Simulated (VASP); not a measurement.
# SiS2 (I-42d) in VASP: a series of runs, part 3 of 3

VASP 6.6.1.

## 4. Single point, r2SCAN

The input, INCAR:

```
SYSTEM = SiS2
PREC = Accurate ; ENCUT = 460
EDIFF = 1E-5 ; ISMEAR = 0
SIGMA = 0.05 ; LREAL = .FALSE.
LASPH = .TRUE. ; NELM = 100
ALGO = Normal ; ISIF = 2
LWAVE = .FALSE. ; LCHARG = .FALSE.
METAGGA = R2SCAN ; LMIXTAU = .TRUE.
ADDGRID = .FALSE.
```

The input, KPOINTS:

```
Automatic mesh
0
G
  4 4 4
  0 0 0
```

The input, POSCAR:

```
SiS2
1.0
   -2.7796146958      2.7796146958      4.3369798791
    2.7796146958     -2.7796146958      4.3369798791
    2.7796146958      2.7796146958     -4.3369798791
S Si
4 2
Direct
    0.6525810000      0.6317180000      0.5363740000
    0.3806210000      0.9097170000      0.0530570000
    0.8524550000      0.3049460000      0.9274980000
    0.0943080000      0.1160910000      0.4721760000
   -0.0045980000      0.0174430000      0.0215570000
    0.7224980000      0.2493950000      0.4768160000
```

Potentials or basis: VASP PAW PBE potentials, release 64 (S, Si).

Started as:

```
cat potpaw_PBE.64/S/POTCAR potpaw_PBE.64/Si/POTCAR > POTCAR
mpirun -np 1 vasp_std > vasp.out
```

OUTCAR:

```text
SYSTEM = SiS2
   PREC = Accurate
   ENCUT = 460
   EDIFF = 1E-5
   ISMEAR = 0
   LREAL = .FALSE.
   LASPH = .TRUE.
   NELM = 100
   ISIF = 2
   METAGGA = R2SCAN

 Found     36 irreducible k-points:

 Following reciprocal coordinates:
            Coordinates               Weight
  0.000000  0.000000  0.000000      1.000000
  0.250000  0.000000 -0.000000      2.000000
  0.000000  0.250000 -0.000000      2.000000
  0.000000  0.250000 -0.250000      2.000000
  0.250000  0.000000 -0.250000      2.000000
  0.500000  0.000000 -0.000000      1.000000
[... 220 lines left out ...]
  -------------------------------------------------------------------------------------
  Total        2.8532045      1.3954426      1.9214600      1.9414654     -0.9162775      1.8541721
  in kB       34.1056935     16.6803810     22.9681143     23.2072473    -10.9526959     22.1637904
  external PRESSURE =      24.5847296 kB  Pullay stress =       0.0000000 kB

 VOLUME and BASIS-vectors are now :
 -----------------------------------------------------------------------------
  energy-cutoff  :      460.00
  volume of cell :      134.03
      direct lattice vectors                 reciprocal lattice vectors
    -2.779614696  2.779614696  4.336979879     0.000000000  0.179881046  0.115287600
     2.779614696 -2.779614696  4.336979879     0.179881046  0.000000000  0.115287600
     2.779614696  2.779614696 -4.336979879     0.179881046  0.179881046  0.000000000

 POSITION                                       TOTAL-FORCE (eV/Angst)
 -----------------------------------------------------------------------------------
      1.43292      1.54890      3.24374         0.015217      0.251306     -0.049111
      1.61816     -1.32321      5.36606        -0.929267     -1.732311     -1.020838
      1.05622      4.09995      0.99708         2.101778     -0.564068      0.730366
      1.37302      1.25192     -1.13532         0.832149     -0.819882     -0.339680
     -2.65843      2.77827      4.29920        -2.058591      0.987277     -0.428854
      0.01032      2.64041      2.14714         0.038714      1.877679      1.108117
 -----------------------------------------------------------------------------------
    total drift:                               -0.000048     -0.000112     -0.000077

  FREE ENERGIE OF THE ION-ELECTRON SYSTEM (eV)
  ---------------------------------------------------
  free  energy   TOTEN  =       -53.5547674166 eV

  energy  without entropy=      -53.5547674166  energy(sigma->0) =      -53.55476742
```

stdout:

```text
POSCAR found type information on POSCAR S Si
 POSCAR found :  2 types and       6 ions
 scaLAPACK will be used
 -----------------------------------------------------------------------------
|                                                                             |
|                                                                             |
|     You enforced a specific xc type in the INCAR file but a different       |
|     I HOPE YOU KNOW WHAT YOU ARE DOING!                                     |
|                                                                             |
 -----------------------------------------------------------------------------

 LDA part: xc-table for (None), standard interpolation
 POSCAR, INCAR and KPOINTS ok, starting setup
 FFT: planning ... GRIDC
 FFT: planning ... GRID_SOFT
 FFT: planning ... GRID
 WAVECAR not read
 entering main loop
```

It took 3.4 min on 1 thread of Intel Xeon 6975P-C (Granite Rapids), shared host; peak memory 0.29 GiB.

The run converged, but some of its settings lie outside the range that counts as converged, so its numbers aren't taken as properties of the crystal.

Results:

| Item | Value |
| --- | --- |
| Free energy | -53.5548 eV |
| Pressure | 2.5 GPa |
| Largest force | 2.323 eV/Å |
| Band gap on the k mesh | 3.61 eV, indirect (least direct gap 3.63 eV) |

Caveat: the PAW data sets were made with another functional, which shifts forces and pressure a little.

## 5. Single point, r2SCAN

The input, INCAR:

```
SYSTEM = SiS2
PREC = Accurate ; ENCUT = 460
EDIFF = 1E-6 ; ISMEAR = 0
SIGMA = 0.05 ; LREAL = .FALSE.
LASPH = .TRUE. ; NELM = 100
ALGO = Normal ; ISIF = 2
LWAVE = .FALSE. ; LCHARG = .FALSE.
METAGGA = R2SCAN ; LMIXTAU = .TRUE.
ADDGRID = .TRUE.
```

KPOINTS is that of step 4.

The input, POSCAR:

```
SiS2
1.0
   -2.7796146958      2.7796146958      4.3369798791
    2.7796146958     -2.7796146958      4.3369798791
    2.7796146958      2.7796146958     -4.3369798791
S Si
4 2
Direct
    0.6579888700      0.6250000000      0.5329888700
    0.3750000000      0.9079888700      0.0329888700
    0.8750000000      0.3420111300      0.9670111300
    0.0920111300      0.1250000000      0.4670111300
    0.0000000000      0.0000000000      0.0000000000
    0.7500000000      0.2500000000      0.5000000000
```

Potentials or basis: VASP PAW PBE potentials, release 64 (S, Si).

Started as:

```
cat potpaw_PBE.64/S/POTCAR potpaw_PBE.64/Si/POTCAR > POTCAR
mpirun -np 1 vasp_std > vasp.out
```

OUTCAR:

```text
SYSTEM = SiS2
   PREC = Accurate
   ENCUT = 460
   EDIFF = 1E-6
   ISMEAR = 0
   LREAL = .FALSE.
   LASPH = .TRUE.
   NELM = 100
   ISIF = 2
   METAGGA = R2SCAN

 Found     13 irreducible k-points:

 Following reciprocal coordinates:
            Coordinates               Weight
  0.000000  0.000000  0.000000      1.000000
  0.250000  0.000000 -0.000000      8.000000
  0.500000  0.000000 -0.000000      4.000000
  0.250000  0.250000 -0.000000      8.000000
  0.500000  0.250000 -0.000000     16.000000
 -0.250000  0.250000  0.000000      4.000000
[... 220 lines left out ...]
  -------------------------------------------------------------------------------------
  Total       -0.0556661     -0.0556661     -0.0087638      0.0000000      0.0000000      0.0000000
  in kB       -0.6654026     -0.6654026     -0.1047574      0.0000000      0.0000000      0.0000000
  external PRESSURE =      -0.4785209 kB  Pullay stress =       0.0000000 kB

 VOLUME and BASIS-vectors are now :
 -----------------------------------------------------------------------------
  energy-cutoff  :      460.00
  volume of cell :      134.03
      direct lattice vectors                 reciprocal lattice vectors
    -2.779614696  2.779614696  4.336979879     0.000000000  0.179881046  0.115287600
     2.779614696 -2.779614696  4.336979879     0.179881046  0.000000000  0.115287600
     2.779614696  2.779614696 -4.336979879     0.179881046  0.179881046  0.000000000

 POSITION                                       TOTAL-FORCE (eV/Angst)
 -----------------------------------------------------------------------------------
      1.38981      1.57320      3.25273        -0.000000     -0.002780     -0.000000
      1.57320     -1.38981      5.42122        -0.002780     -0.000000     -0.000000
      1.20641      4.16942      1.08424         0.002780     -0.000000      0.000000
      1.38981      1.20641     -1.08424        -0.000000      0.002780      0.000000
      0.00000      0.00000      0.00000        -0.000000     -0.000000     -0.000000
     -0.00000      2.77961      2.16849        -0.000000     -0.000000      0.000000
 -----------------------------------------------------------------------------------
    total drift:                               -0.000004     -0.000004     -0.000003

  FREE ENERGIE OF THE ION-ELECTRON SYSTEM (eV)
  ---------------------------------------------------
  free  energy   TOTEN  =       -54.0591691022 eV

  energy  without entropy=      -54.0591691022  energy(sigma->0) =      -54.05916910
```

OSZICAR:

```text
N       E                     dE             d eps       ncg     rms          rms(c)
DAV:   1     0.130827563619E+03    0.13083E+03   -0.12761E+04   520   0.123E+03
DAV:   2    -0.493466879010E+02   -0.18017E+03   -0.17424E+03   752   0.220E+02
DAV:   3    -0.607672528718E+02   -0.11421E+02   -0.11361E+02   628   0.634E+01
[... 12 lines left out ...]
DAV:  16    -0.540591419371E+02   -0.25456E-03   -0.10492E-04   568   0.101E-01    0.144E-02
DAV:  17    -0.540591575052E+02   -0.15568E-04   -0.34130E-05   560   0.554E-02    0.314E-03
DAV:  18    -0.540591671899E+02   -0.96847E-05   -0.46772E-06   584   0.224E-02    0.172E-03
DAV:  19    -0.540591687204E+02   -0.15304E-05   -0.48003E-07   336   0.722E-03    0.854E-04
DAV:  20    -0.540591691022E+02   -0.38189E-06   -0.19383E-07   288   0.434E-03
   1 F= -.54059169E+02 E0= -.54059169E+02  d E =-.561704E-15
```

Run time: 96 s. Hardware: 1 thread of Intel Xeon 6975P-C (Granite Rapids), shared host; peak memory 0.37 GiB.

These settings aren't checked as converged: the numbers below hold their error.

Results:

```yaml
Free_energy: -54.0592 eV
Pressure: 0.0 GPa
Band_gap_on_the_k_mesh: 3.70 eV, indirect (least direct gap 3.72 eV)
```

Caveat: the PAW data sets were made with another functional, which shifts forces and pressure a little.

## 6. Single point, r2SCAN

INCAR is that of step 5.

KPOINTS is that of step 5.

The input, POSCAR:

```
SiS2
1.0
   -2.7796146958      2.7796146958      4.3369798791
    2.7796146958     -2.7796146958      4.3369798791
    2.7796146958      2.7796146958     -4.3369798791
S Si
4 2
Direct
    0.6525810000      0.6317180000      0.5363740000
    0.3806210000      0.9097170000      0.0530570000
    0.8524550000      0.3049460000      0.9274980000
    0.0943080000      0.1160910000      0.4721760000
   -0.0045980000      0.0174430000      0.0215570000
    0.7224980000      0.2493950000      0.4768160000
```

Potentials or basis: VASP PAW PBE potentials, release 64 (S, Si).

Started as:

```
cat potpaw_PBE.64/S/POTCAR potpaw_PBE.64/Si/POTCAR > POTCAR
mpirun -np 1 vasp_std > vasp.out
```

OUTCAR:

```text
SYSTEM = SiS2
   PREC = Accurate
   ENCUT = 460
   EDIFF = 1E-6
   ISMEAR = 0
   LREAL = .FALSE.
   LASPH = .TRUE.
   NELM = 100
   ISIF = 2
   METAGGA = R2SCAN

 Found     36 irreducible k-points:

 Following reciprocal coordinates:
            Coordinates               Weight
  0.000000  0.000000  0.000000      1.000000
  0.250000  0.000000 -0.000000      2.000000
  0.000000  0.250000 -0.000000      2.000000
  0.000000  0.250000 -0.250000      2.000000
  0.250000  0.000000 -0.250000      2.000000
  0.500000  0.000000 -0.000000      1.000000
[... 220 lines left out ...]
  -------------------------------------------------------------------------------------
  Total        2.8489197      1.3916730      1.9165110      1.9414592     -0.9164292      1.8543120
  in kB       34.0544754     16.6353213     22.9089562     23.2071733    -10.9545086     22.1654619
  external PRESSURE =      24.5329176 kB  Pullay stress =       0.0000000 kB

 VOLUME and BASIS-vectors are now :
 -----------------------------------------------------------------------------
  energy-cutoff  :      460.00
  volume of cell :      134.03
      direct lattice vectors                 reciprocal lattice vectors
    -2.779614696  2.779614696  4.336979879     0.000000000  0.179881046  0.115287600
     2.779614696 -2.779614696  4.336979879     0.179881046  0.000000000  0.115287600
     2.779614696  2.779614696 -4.336979879     0.179881046  0.179881046  0.000000000

 POSITION                                       TOTAL-FORCE (eV/Angst)
 -----------------------------------------------------------------------------------
      1.43292      1.54890      3.24374         0.015239      0.251151     -0.049140
      1.61816     -1.32321      5.36606        -0.929410     -1.732286     -1.020853
      1.05622      4.09995      0.99708         2.101855     -0.564208      0.730468
      1.37302      1.25192     -1.13532         0.832167     -0.819670     -0.339694
     -2.65843      2.77827      4.29920        -2.058585      0.987300     -0.428879
      0.01032      2.64041      2.14714         0.038734      1.877714      1.108097
 -----------------------------------------------------------------------------------
    total drift:                               -0.000087     -0.000079     -0.000147

  FREE ENERGIE OF THE ION-ELECTRON SYSTEM (eV)
  ---------------------------------------------------
  free  energy   TOTEN  =       -53.5547680790 eV

  energy  without entropy=      -53.5547680790  energy(sigma->0) =      -53.55476808
```

It took 4.1 min on 1 thread of Intel Xeon 6975P-C (Granite Rapids), shared host; peak memory 0.38 GiB.

These settings aren't checked as converged: the numbers below hold their error.

Results:

| Item | Value |
| --- | --- |
| Free energy | -53.5548 eV |
| Pressure | 2.5 GPa |
| Largest force | 2.323 eV/Å |
| Band gap on the k mesh | 3.61 eV, indirect (least direct gap 3.63 eV) |

Caveat: the PAW data sets were made with another functional, which shifts forces and pressure a little.
